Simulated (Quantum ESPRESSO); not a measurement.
Crystal: CSO.

```xyz
3
Lattice="3.2940 1.9018 2.0235 -3.2940 1.9018 2.0235 0.0000 -3.8036 2.0235" Properties=species:S:1:pos:R:3 pbc="T T T"
S     0.0000    0.0000    3.2842
O     0.0000    0.0000    6.0189
C     0.0000    0.0000    4.8425
```

The cell comes from a database or a generator and needn't be the stable form of this composition.

Base run:

| Quantity | Value |
| --- | --- |
| Program | Quantum ESPRESSO 7.5 |
| Functional | PBEsol |
| Potentials or basis | PseudoDojo 0.4.1 SR PBEsol standard |
| Cutoff | 1143 eV |
| Density cutoff | 4572 eV |
| k mesh | 6 × 6 × 6, shifted |
| Occupations | fermi-dirac, width 0.05 eV |
| Spin | no spin polarisation |

Its results: pressure -0.7 GPa; largest force 1.051 eV/Å; electronic dielectric tensor (diagonal) 1.88, 1.88, 2.83.

**Question.** The run is repeated on the same cell with these changes: functional from PBEsol to LDA; potentials or basis from PseudoDojo 0.4.1 SR PBEsol standard to PseudoDojo 0.4.1 SR LDA standard. What comes out?

**Answer.** Pressure -2.3 GPa; largest force 1.360 eV/Å; electronic dielectric tensor (diagonal) 1.90, 1.90, 2.86.

Caveats: forces of over 1 eV/Å show positions far from the minimum, so gaps and moduli don't describe the material at rest.

Not every run made on this cell is shown here.

Cost: of two timed runs behind this (inputs of 3 atoms), the shorter took 13 min of wall time and the longer 14 min, on one thread of Intel Xeon at 2.5 GHz (Skylake/Cascade Lake). The hosts were shared with other jobs, which can slow a run.
